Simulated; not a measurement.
The following input was run with an electronic-structure code.

```yaml
crystal:
  lattice:
    - [3.626, 0.0, 0.0]
    - [0.0, 3.626, 0.0]
    - [0.0, 0.0, 8.019]
  atoms:
    - { symbol: Zr, position: [0.0, 0.5, 0.276] }
    - { symbol: Zr, position: [0.5, 0.0, 0.724] }
    - { symbol: Ge, position: [0.0, 0.0, 0.0] }
    - { symbol: Ge, position: [0.5, 0.5, 0.0] }
    - { symbol: S, position: [0.0, 0.5, 0.622] }
    - { symbol: S, position: [0.5, 0.0, 0.378] }
basis:
  ecutwfc: 420
kpoints:
  mp_grid: { grid: [10, 10, 6] }
hamiltonian:
  xc: pbesol
scf:
  occupations: { method: gaussian, width: 0.1 }
output:
  forces: true
  stress: true
  eigenvalues: true
relax:
  adjacent_minimum: "off"
  f_tol: 0.01
  max_steps: 40
```

Launched with
```bash
dft run input.yaml --threads 2 --pin off --max-ram 5120MiB --backend cpu --events-out ev --progress --plain --runs-dir out
```

These are results of DFT PBEsol, scalar-relativistic, plane waves, PAW, not measurements.

Abridged output (iterations and final results):

```
SCF iter   1: F=—  HF=-18541.694494 eV  |F-HF|=—  |Δ(HF+E_count)|=         —  Δρ=5.63e-3  dr2=4.25e-2  ethr=1.77e-3  ⟨swp⟩=5.8  Hψ=13649  notcnv=0
SCF iter   2: F=—  HF=-18541.687764 eV  |F-HF|=—  |Δ(HF+E_count)|=   6.73e-3  Δρ=2.67e-3  dr2=6.74e-3  ethr=6.64e-5  ⟨swp⟩=2.2  Hψ=6022  notcnv=0
SCF iter   3: F=—  HF=-18541.687790 eV  |F-HF|=—  |Δ(HF+E_count)|=   2.65e-5  Δρ=8.29e-4  dr2=6.17e-4  ethr=1.05e-5  ⟨swp⟩=2.0  Hψ=4270  notcnv=0
SCF iter   4: F=—  HF=-18541.687771 eV  |F-HF|=—  |Δ(HF+E_count)|=   1.96e-5  Δρ=2.94e-4  dr2=1.42e-4  ethr=9.65e-7  ⟨swp⟩=2.8  Hψ=5344  notcnv=0
SCF iter   5: F=—  HF=-18541.687768 eV  |F-HF|=—  |Δ(HF+E_count)|=   3.09e-6  Δρ=7.65e-5  dr2=3.67e-5  ethr=2.22e-7  ⟨swp⟩=2.3  Hψ=5855  notcnv=0
SCF iter   6: F=-18541.687762 eV  HF=-18541.687763 eV  |F-HF|=6.85e-7  |Δ(HF+E_count)|=   4.71e-6  Δρ=2.64e-5  dr2=1.13e-6  ethr=3.91e-9  ⟨swp⟩=7.1  Hψ=13848  notcnv=0
SCF 1 converged in 6 iterations: F = -18541.687762 eV  dr2 = 1.13e-6
relax step   1: F+E_penalty+E_count = -18541.68776219 eV  Δ(F+E_penalty+E_count) = +0.000e0 eV  max|allowed force component| = 1.045e-1 eV/Å  Δτ_max = 0.0000 Å  (6 SCF iters, dr2 threshold 2.50e-6 eV, accepted)
Initial density: handed on by an earlier stage of this run
Initial wavefunctions: those handed on with the density
SCF iter   1: F=—  HF=-18541.686562 eV  |F-HF|=—  |Δ(HF+E_count)|=         —  Δρ=1.42e-3  dr2=1.59e-3  ethr=2.30e-6  ⟨swp⟩=2.0  Hψ=9866  notcnv=0  defer=118
SCF iter   2: F=—  HF=-18541.686386 eV  |F-HF|=—  |Δ(HF+E_count)|=   1.76e-4  Δρ=8.48e-4  dr2=6.27e-4  ethr=2.30e-6  ⟨swp⟩=1.0  Hψ=3160  notcnv=0  defer=118
SCF iter   3: F=—  HF=-18541.686282 eV  |F-HF|=—  |Δ(HF+E_count)|=   1.04e-4  Δρ=1.02e-4  dr2=2.77e-5  ethr=9.79e-7  ⟨swp⟩=2.1  Hψ=3786  notcnv=0  defer=118
SCF iter   4: F=—  HF=-18541.686280 eV  |F-HF|=—  |Δ(HF+E_count)|=   2.84e-6  Δρ=3.91e-5  dr2=3.00e-6  ethr=4.33e-8  ⟨swp⟩=2.6  Hψ=5127  notcnv=0  defer=118
SCF iter   5: F=—  HF=-18541.686279 eV  |F-HF|=—  |Δ(HF+E_count)|=   2.73e-7  Δρ=1.77e-5  dr2=8.90e-7  ethr=1.07e-9  ⟨swp⟩=8.9  Hψ=13184  notcnv=0
SCF iter   6: F=-18541.686279 eV  HF=-18541.686279 eV  |F-HF|=9.49e-8  |Δ(HF+E_count)|=   3.55e-7  Δρ=7.36e-6  dr2=1.36e-7  ethr=1.07e-9  ⟨swp⟩=4.3  Hψ=9847  notcnv=0
SCF 2 converged in 6 iterations: F = -18541.686279 eV  dr2 = 1.36e-7
relax step   2: F+E_penalty+E_count = -18541.68627888 eV  Δ(F+E_penalty+E_count) = +1.483e-3 eV  max|allowed force component| = 1.648e-1 eV/Å  Δτ_max = 0.0305 Å  (6 SCF iters, dr2 threshold 6.83e-7 eV, rejected (line search))
SCF iter   1: F=—  HF=-18541.689379 eV  |F-HF|=—  |Δ(HF+E_count)|=         —  Δρ=7.83e-4  dr2=4.85e-4  ethr=7.70e-6  ⟨swp⟩=2.4  Hψ=6278  notcnv=0  defer=111
SCF iter   2: F=—  HF=-18541.689331 eV  |F-HF|=—  |Δ(HF+E_count)|=   4.81e-5  Δρ=4.62e-4  dr2=1.73e-4  ethr=7.58e-7  ⟨swp⟩=1.0  Hψ=3948  notcnv=0  defer=111
SCF iter   3: F=—  HF=-18541.689309 eV  |F-HF|=—  |Δ(HF+E_count)|=   2.24e-5  Δρ=6.56e-5  dr2=6.16e-6  ethr=2.70e-7  ⟨swp⟩=2.2  Hψ=4256  notcnv=0  defer=111
SCF iter   4: F=—  HF=-18541.689281 eV  |F-HF|=—  |Δ(HF+E_count)|=   2.74e-5  Δρ=2.07e-5  dr2=7.46e-7  ethr=9.63e-9  ⟨swp⟩=2.4  Hψ=4811  notcnv=0  defer=111
SCF iter   5: F=—  HF=-18541.689281 eV  |F-HF|=—  |Δ(HF+E_count)|=   2.44e-9  Δρ=8.66e-6  dr2=2.66e-7  ethr=1.56e-10  ⟨swp⟩=8.4  Hψ=13406  notcnv=0
SCF iter   6: F=-18541.689281 eV  HF=-18541.689281 eV  |F-HF|=6.33e-8  |Δ(HF+E_count)|=   6.84e-8  Δρ=4.09e-6  dr2=7.50e-8  ethr=1.56e-10  ⟨swp⟩=4.0  Hψ=9917  notcnv=0
SCF 3 converged in 6 iterations: F = -18541.689281 eV  dr2 = 7.50e-8
relax step   3: F+E_penalty+E_count = -18541.68928118 eV  Δ(F+E_penalty+E_count) = -1.519e-3 eV  max|allowed force component| = 1.629e-2 eV/Å  Δτ_max = 0.0130 Å  (6 SCF iters, accepted)
SCF iter   1: F=—  HF=-18541.689346 eV  |F-HF|=—  |Δ(HF+E_count)|=         —  Δρ=1.36e-4  dr2=1.23e-4  ethr=7.02e-8  ⟨swp⟩=3.2  Hψ=7735  notcnv=0
SCF iter   2: F=—  HF=-18541.689336 eV  |F-HF|=—  |Δ(HF+E_count)|=   9.79e-6  Δρ=8.07e-5  dr2=5.61e-5  ethr=7.02e-8  ⟨swp⟩=1.0  Hψ=3948  notcnv=0
SCF iter   3: F=—  HF=-18541.689302 eV  |F-HF|=—  |Δ(HF+E_count)|=   3.35e-5  Δρ=2.87e-5  dr2=3.05e-6  ethr=7.02e-8  ⟨swp⟩=2.0  Hψ=3909  notcnv=0
SCF iter   4: F=—  HF=-18541.689302 eV  |F-HF|=—  |Δ(HF+E_count)|=   6.26e-7  Δρ=1.61e-5  dr2=5.24e-7  ethr=4.76e-9  ⟨swp⟩=2.0  Hψ=5180  notcnv=0
SCF iter   5: F=-18541.689302 eV  HF=-18541.689302 eV  |F-HF|=5.59e-9  |Δ(HF+E_count)|=   1.58e-7  Δρ=4.84e-6  dr2=2.93e-8  ethr=1.56e-10  ⟨swp⟩=7.0  Hψ=11465  notcnv=0
SCF 4 converged in 5 iterations: F = -18541.689302 eV  dr2 = 2.93e-8
relax step   4: F+E_penalty+E_count = -18541.68930152 eV  Δ(F+E_penalty+E_count) = -2.033e-5 eV  max|allowed force component| = 5.116e-3 eV/Å  Δτ_max = 0.0017 Å  (5 SCF iters, accepted)
SCF converged after 5 iterations
Free energy (F): -18541.689302 eV
Harris-Foulkes:  -18541.689302 eV  (|F-HF|=5.59e-9)
Internal energy: -18541.681066 eV  (E = F + TS)
E sigma→0 (E₀):  -18541.685184 eV
Entropy (-TS):   -0.008236 eV (-1.373 meV/atom)
Fermi energy:    13.634371 eV
--- Per-component energies (eV) ---
  E_band       = -322.168246
  E_kinetic    = 1108.974368
  E_local      = -6721.190827  (includes V_loc(G=0)·N_el)
  E_nonlocal   = 1058.794102
  E_hartree    = 2861.551688
  E_xc         = -668.855207
  E_vxc        = -692.604519  (∫ρ·V_xc dr)
  E_paw        = -10926.391618  (= ΣΔE_a)
  E_vpaw       = -799.244788  (= ΣTr[D̂ρ^β])
  E_aug_tail   = 0.000636  (compensation charges beyond the density's cutoff)
  E_ewald      = -5256.855419
  E_core_change = 2.291212  (= ΣΔE_core)
  E_smearing   = -0.008236  (= −TS)
--- Forces (eV/Å), atoms counted from 1 ---
  atom   1  Zr     0.00000000     0.00000000     0.00511620
  atom   2  Zr     0.00000000     0.00000000    -0.00511620
  atom   3  Ge     0.00000000     0.00000000     0.00000000
  atom   4  Ge     0.00000000     0.00000000     0.00000000
  atom   5  S      0.00000000     0.00000000     0.00298875
  atom   6  S      0.00000000     0.00000000    -0.00298875
--- Stress (GPa, compression-positive) ---
       -2.441352       0.000000       0.000000
        0.000000      -2.441352       0.000000
        0.000000       0.000000      -1.640964
  P = ⅓ Tr σ = -2.1746 GPa (-21.746 kbar)
--- Band table (eV; the first three rows and the last of 84) ---
  k-point 0: bands = ["-36.1064", "-36.1045", "-14.2333", "-14.1748", "-14.1210", "-14.1210", "-14.1172", "-14.1172", "-11.3377", "-11.2085", "-11.0845", "-11.0475", "-11.0475", "-10.9526", "-10.9357", "-10.9357", "-10.8886", "-10.8347", "-1.3927", "0.0602", "1.1101", "7.7547", "8.1927", "9.4101", "9.4101", "9.6788", "10.8221", "10.8221", "11.2405", "11.3001", "11.3001", "12.3948", "13.1063", "14.0879", "14.4606", "14.6904", "14.7106", "14.7106", "16.3132"]
  k-point 1: bands = ["-36.1064", "-36.1045", "-14.2310", "-14.1772", "-14.1218", "-14.1218", "-14.1163", "-14.1163", "-11.3377", "-11.2085", "-11.0845", "-11.0475", "-11.0475", "-10.9526", "-10.9356", "-10.9356", "-10.8886", "-10.8347", "-1.3678", "0.0016", "1.1398", "7.5007", "8.6195", "9.4159", "9.4159", "9.6998", "10.8048", "10.8048", "11.1538", "11.3037", "11.3037", "12.0424", "13.2350", "14.2042", "14.4657", "14.6846", "14.7666", "14.7666", "16.2630"]
  k-point 2: bands = ["-36.1063", "-36.1046", "-14.2257", "-14.1825", "-14.1231", "-14.1231", "-14.1151", "-14.1151", "-11.3377", "-11.2086", "-11.0845", "-11.0475", "-11.0475", "-10.9526", "-10.9356", "-10.9356", "-10.8886", "-10.8347", "-1.3132", "-0.1138", "1.1923", "7.2653", "9.3614", "9.4276", "9.4276", "9.7464", "10.7705", "10.7705", "10.9949", "11.2269", "11.3104", "11.3104", "13.4861", "14.4768", "14.5012", "14.6721", "14.8894", "14.8894", "16.0612"]
  k-point 83: bands = ["-36.0836", "-36.0836", "-14.2816", "-14.2816", "-14.2766", "-14.2766", "-14.1607", "-14.1607", "-11.1947", "-11.1947", "-11.0598", "-11.0598", "-11.0564", "-11.0564", "-10.9254", "-10.9254", "-10.8829", "-10.8829", "0.0133", "0.0133", "5.3501", "5.3501", "7.2071", "7.2071", "7.2472", "7.2472", "9.7940", "9.7940", "9.8325", "9.8325", "11.1502", "11.1502", "15.0482", "15.0482", "16.0803", "16.0803", "16.3861", "16.3861", "16.8692"]
--- Relaxed structure (4 steps of the walk, 3 accepted, 0 SCFs on fresh bases) ---
  F+E_penalty+E_count = -18541.68930152 eV   max|allowed force component| = 5.116e-3 eV/Å
  atoms:
    - { symbol: Zr, position: [0.0, 0.49999999, 0.27658505] }
    - { symbol: Zr, position: [0.49999999, 0.0, 0.72341494] }
    - { symbol: Ge, position: [0.0, 0.0, 0.0] }
    - { symbol: Ge, position: [0.49999999, 0.49999999, 0.0] }
    - { symbol: S, position: [0.0, 0.49999999, 0.62040543] }
    - { symbol: S, position: [0.49999999, 0.0, 0.37959456] }
```

The relaxation met its thresholds.

The run took 45 s on 2 threads of Intel(R) Xeon(R) Platinum 8488C (Sapphire Rapids), with other jobs on the host, peak memory 0.63 GiB.